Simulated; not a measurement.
Debugging a surface slab of ZrB2, space group P6/mmm (unnamed code through its Python package).

Input file `zrb2.vasp`:
```text
ZrB2
1.0
   3.17000000    0.00000000    0.00000000
  -1.58500000    2.74530053    0.00000000
   0.00000000    0.00000000    3.53300000
Zr B
1 2
Direct
   0.00000000    0.00000000    0.00000000
   0.33333333    0.66666667    0.50000000
   0.66666667    0.33333333    0.50000000
```

`zrb2_slab.py`
```python
"""Cutting and solving a surface of ZrB2."""

import dft
from ase.build import surface
from ase.io import read
import numpy as np

atoms = read("zrb2.vasp", format="vasp")
# Miller indices count the vectors of the cell as typed
slab = surface(atoms, (0, 0, 1), 2, vacuum=7.0)
slab.pbc = (True, True, False)

print(slab.get_chemical_formula(), "area {:.3f} A^2, cell height {:.2f} A".format(np.linalg.norm(np.cross(slab.cell[0], slab.cell[1])), slab.cell[2, 2]))


def settings(structure):
    return (
        dft.Crystal.from_ase(structure).calculation()
        .basis(19 * dft.Ha)
        .functional("pbe")
        .occupations("Fermi-Dirac")
        .mixing("anderson", beta=3.0, ndim=1)
        .scf(max_iterations=100)
    )


calc = settings(slab).kpoints(6, 6, 1).potential().forces()
done = calc.run(threads=1, backend="cpu")
rep = done.report

print(f"slab free energy {rep['free_energy_ev']:.4f} eV, Fermi level {rep['fermi_energy_ev']:.3f} eV")

# surface energy from the bulk energy at the same settings
bulk = settings(atoms).kpoints(8, 8, 6).run(threads=1, backend="cpu").report
excess = rep["free_energy_ev"] - bulk["free_energy_ev"] * len(slab) / len(atoms)
area = np.linalg.norm(np.cross(slab.cell[0], slab.cell[1]))
print(f"mean surface energy {excess / (2 * area) * 16.02177:.3f} J/m^2 ({1000 * excess / (2 * area):.1f} meV/A^2)")

v = done.potential()
profile = (v.v_es_ev + (0 if v.v_field_ev is None else v.v_field_ev)).mean(axis=(0, 1))
height = done.lattice.cell_ang[2][2]
print("z (A)   planar potential less the Fermi level (eV)")
for i in range(0, len(profile), max(len(profile) // 24, 1)):
    print(f"{i * height / len(profile):6.2f} {profile[i] - rep['fermi_energy_ev']:9.3f}")
```

Running `python zrb2_slab.py` prints:
```text
B4Zr2 area 8.703 A^2, cell height 19.30 A
Traceback (most recent call last):
  File "zrb2_slab.py", line 28, in <module>
    done = calc.run(threads=1, backend="cpu")
  ...
dft.RefusalError: invalid value for `scf.mixing.beta`: must be finite and in (0, 1]; got 3
crystal.periodic: the vector that does not repeat, 0.000° off the slab's normal and 19.299 Å along it as the deck builds it, stands along the normal, 34.399 Å long
```
(Library frames cut from the traceback.)

What is wrong, and how is it mended?

The fault: the mixing step is too large. The correction:

```diff
--- before
+++ after
@@ -21,3 +21,2 @@
         .occupations("Fermi-Dirac")
-        .mixing("anderson", beta=3.0, ndim=1)
         .scf(max_iterations=100)
```

With that change:

Running `python zrb2_slab.py` prints:
```text
B4Zr2 area 8.703 A^2, cell height 19.30 A
DeckWarning: crystal.periodic: the lattice vector that does not repeat stood 0.000° off the slab's normal, 19.299 Å along it as the deck builds it. The run solves the slab on a vector along the normal, 34.399 Å long, with every atom where it was (on the deck's vector they left 14.00 Å outside them, and the widest [...]
RunWarning: The input density's exchange-correlation potential varies sharply where the density is thin. Do not read a vacuum level from v_tot or v_xc, or from such a field of the output density. On a cell that repeats whose density bears no net charge and no dipole along the vacuum's axis use v_es (v_loc + v_h of the [...]
slab free energy -8993.2553 eV, Fermi level -5.289 eV
mean surface energy 3.866 J/m^2 (241.3 meV/A^2)
z (A)   planar potential less the Fermi level (eV)
  0.00     4.435
  1.34     4.435
  2.69     4.429
  4.03     4.312
  5.37     2.416
  6.72   -16.367
  8.06    -4.111
  9.41    -4.660
 10.75   -16.754
 12.09   -12.551
 13.44     4.601
 14.78     6.115
 16.12     6.142
 17.47     6.143
 18.81     6.143
 20.16     6.143
 21.50     6.143
 22.84     6.143
 24.19     6.143
 25.53     6.142
 26.87     5.241
 28.22     4.435
 29.56     4.435
 30.91     4.435
 32.25     4.435
 33.59     4.435
```
(Warnings from the package without file and line, shortened.)

Total energies depend on the potentials; only differences at equal settings carry meaning. A total without «per atom» is that of the cell as typed. No spin polarisation was allowed. The mesh is modest for a metal, so energies can be off by several to tens of meV an atom and pressures by half a GPa or more; differences at equal mesh fare better. Only differences from the Fermi energy are physical; the zero of the scale is a convention. The starting cell is as deposited in a crystallographic database; the results hold for this polymorph, which needn't be the stable one. The slab is thin and cut from the structure as given; a cut can leave two unlike or polar faces, and the surface energy is then their mean. Miller indices refer to the vectors of the cell as typed, and the lattice isn't relaxed for this functional, so relaxation and surface energy can hold strain. Hardware and time: 13 s on 1 thread of Arm Neoverse V1, with other jobs on the host, peak memory 0.58 GiB.

(Lines on the test bed's own set-up are left out of the output.)
